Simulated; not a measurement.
This log comes from an electronic-structure code, run on BaZrO₃ (I4/mcm) from a database of computed structures. The cell was relaxed beforehand with r2SCAN+rVV10.

The cell:
```cif
data_structure
_symmetry_space_group_name_H-M 'P 1'
_symmetry_Int_Tables_number 1
_cell_length_a 5.9305
_cell_length_b 5.9305
_cell_length_c 5.9305
_cell_angle_alpha 120.051
_cell_angle_beta 120.051
_cell_angle_gamma 89.912
_cell_volume 147.38
loop_
_atom_site_label
_atom_site_type_symbol
_atom_site_fract_x
_atom_site_fract_y
_atom_site_fract_z
_atom_site_occupancy
Ba1 Ba 0.75000 0.25000 0.50000 1
Ba2 Ba 0.25000 0.75000 0.50000 1
Zr1 Zr 0.00000 0.00000 0.00000 1
Zr2 Zr 0.50000 0.50000 0.00000 1
O1 O 0.75000 0.75000 0.00000 1
O2 O 0.25000 0.25000 0.00000 1
O3 O 0.23759 0.73759 0.97518 1
O4 O 0.76241 0.26241 0.02482 1
O5 O 0.73759 0.76241 0.50000 1
O6 O 0.26241 0.23759 0.50000 1
```

Abridged output:
```
scf.n_extra_bands = 6 over 40 filled bands (N_el = 80.0): the run solves 46 bands
Functional definition: r2SCAN+rVV10
Crystal: 10 atoms, lattice volume = 147.375 Å³
Basis set: ecut = 500 eV, 3719 PW (Γ)
Bands: 46, of which v1, the nominal top of the filled ones, is band 40 counted from 1 (39 counted from 0)
Symmetry: 16 space group operations
Space group: I4/mcm (ITA 140)
k-points: 59 of 512
preconditioner: auto → Resta (q_TF=auto, 2.464 Å⁻¹)  ε∞=3.6  [insulator: Δε(μ)=4.020 eV  σ=0.030 eV  ℏωp=26.7 eV]
rVV10 density: all electrons in the spheres
SCF converged after 8 iterations
Free energy (F): -23742.152613 eV
Fermi energy:    11.375293 eV
--- Per-component energies (eV) ---
  E_band       = -242.757277
  E_kinetic    = 2071.093345
  E_local      = -3874.277296
  E_nonlocal   = 544.175543
  E_hartree    = 1374.408888
  E_xc         = -1067.872363
  E_vxc        = -1364.642405
  E_paw        = -17401.055862
  E_vpaw       = -448.449400
  E_vtau       = 80.516014
  E_ewald      = -5388.249190
  E_core_change = -0.380297
--- Forces (eV/Å), atoms counted from 1 ---
  atom   1  Ba      0.00000      0.00000      0.00000
  atom   2  Ba      0.00000      0.00000      0.00000
  atom   3  Zr      0.00000      0.00000      0.00000
  atom   4  Zr      0.00000      0.00000      0.00000
  atom   5  O       0.00000      0.00000      0.00000
  atom   6  O       0.00000      0.00000      0.00000
  atom   7  O       0.00064      0.00064      0.00000
  atom   8  O     -0.00064    -0.00064      0.00000
  atom   9  O     -0.00064      0.00064      0.00000
  atom  10  O       0.00064    -0.00064      0.00000
--- Stress (GPa, compression-positive) ---
        0.009082       0.000000       0.000000
        0.000000       0.009082       0.000000
        0.000000       0.000000      -0.027203
  P = ⅓ Tr σ = -0.0030 GPa (-0.030 kbar)
--- Band table (eV; the first three rows and the last of 59) ---
  k-point 0: bands = […, 9.2607, 9.2607, 9.2655, 9.4403, 9.4665, 9.4665, 13.2282, 13.2282, 13.2458, 14.6869, …]
  k-point 1: bands = […, 8.8545, 9.2058, 9.2103, 9.3133, 9.3217, 9.4627, 13.2744, 13.5722, 13.5894, 14.9400, …]
  k-point 2: bands = […, 8.2414, 8.9915, 9.0024, 9.1098, 9.1129, 9.4504, 13.3937, 14.3946, 14.4085, 15.5698, …]
  k-point 58: bands = […, 8.5711, 8.5711, 8.6725, 9.0291, 9.0291, 9.4341, 13.6051, 15.5860, 15.5860, 15.7998, …]
```

bands.tsv, columns around the gap (it counts bands from 0):
```tsv
# k_distance	band_35	band_36	band_37	band_38	band_39	band_40	band_41	band_42	band_43
# fermi_ev = 11.375293
# [0, 0, 0] at k_distance = 0.000000
# [0, 0, 0.5] at k_distance = 0.749733
# [0.25, 0.25, 0.25] at k_distance = 1.124027
# [0, 0.5, 0] at k_distance = 1.654168
# [0.5, 0.5, -0.5] at k_distance = 2.303125
# [0.3746179899, 0.6253820101, -0.3746179899] at k_distance = 2.569006
# [-0.3746179899, 0.3746179899, 0.3746179899] at k_distance = 3.485367
# [-0.2492359798, 0.2492359798, 0.5] at k_distance = 3.751248
# [0.5, 0.5, -0.2492359798] at k_distance = 4.667608
# levels_relative_to = fermi_ev
0.000	-2.115	-2.110	-1.935	-1.909	-1.909	1.853	1.853	1.870	3.312
0.750	-2.792	-2.701	-2.353	-2.352	-1.945	2.211	4.293	4.294	4.297
1.124	-2.994	-2.579	-2.579	-2.331	-2.331	3.253	3.253	4.290	4.290
1.654	-2.632	-2.533	-2.533	-2.437	-2.437	3.619	3.619	3.634	3.634
2.303	-2.804	-2.703	-2.346	-2.346	-1.941	2.230	4.211	4.211	4.425
2.569	-2.869	-2.817	-2.722	-2.645	-2.087	2.806	3.942	3.965	4.350
3.485	-2.869	-2.817	-2.722	-2.645	-2.087	2.806	3.942	3.965	4.350
3.751	-2.956	-2.579	-2.578	-2.329	-2.323	3.243	3.269	4.247	4.312
4.668	-2.956	-2.579	-2.578	-2.329	-2.323	3.243	3.269	4.247	4.312
```
In order the rows are Γ, X, P, N, M, S, S₀, R, G.

**Question.** Reconstruct the input.

**Answer.**
```yaml
crystal:
  # lattice and atoms as above
kpoints:
  mp_grid: { grid: [8, 8, 8] }
  band_path:
    path:
      - [0.0, 0.0, 0.0]
      - [0.0, 0.0, 0.5]
      - [0.25, 0.25, 0.25]
      - [0.0, 0.5, 0.0]
      - [0.5, 0.5, -0.5]
      - [0.3746179899, 0.6253820101, -0.3746179899]
      - [-0.3746179899, 0.3746179899, 0.3746179899]
      - [-0.2492359798, 0.2492359798, 0.5]
      - [0.5, 0.5, -0.2492359798]
    npoints: 1
hamiltonian:
  xc: r2scan
  dispersion: rvv10
scf:
  occupations: { method: fermi_dirac, width: 0.03 }
  n_extra_bands: 6
output:
  forces: true
  stress: true
  eigenvalues: true
```
A single point prints forces and stress when the output block asks for them. The term E_vtau belongs to a meta-GGA, which reads the kinetic-energy density. Keys that aren't typed take their defaults; thresholds and the kind of smearing can't be read off these lines.

Command: `dft run input.yaml --threads 4 --pin off --max-ram 4608MiB --backend cpu --events-out ev --progress --plain --runs-dir out`. It took 22 s on 4 threads of Intel(R) Xeon(R) Platinum 8259CL CPU @ 2.50GHz (Skylake/Cascade Lake) (shared host), load about 0.4 per core; peak host memory 1.4 GiB.

(Simulation; spin polarisation is off.)

The runs are scalar-relativistic, without spin-orbit coupling.
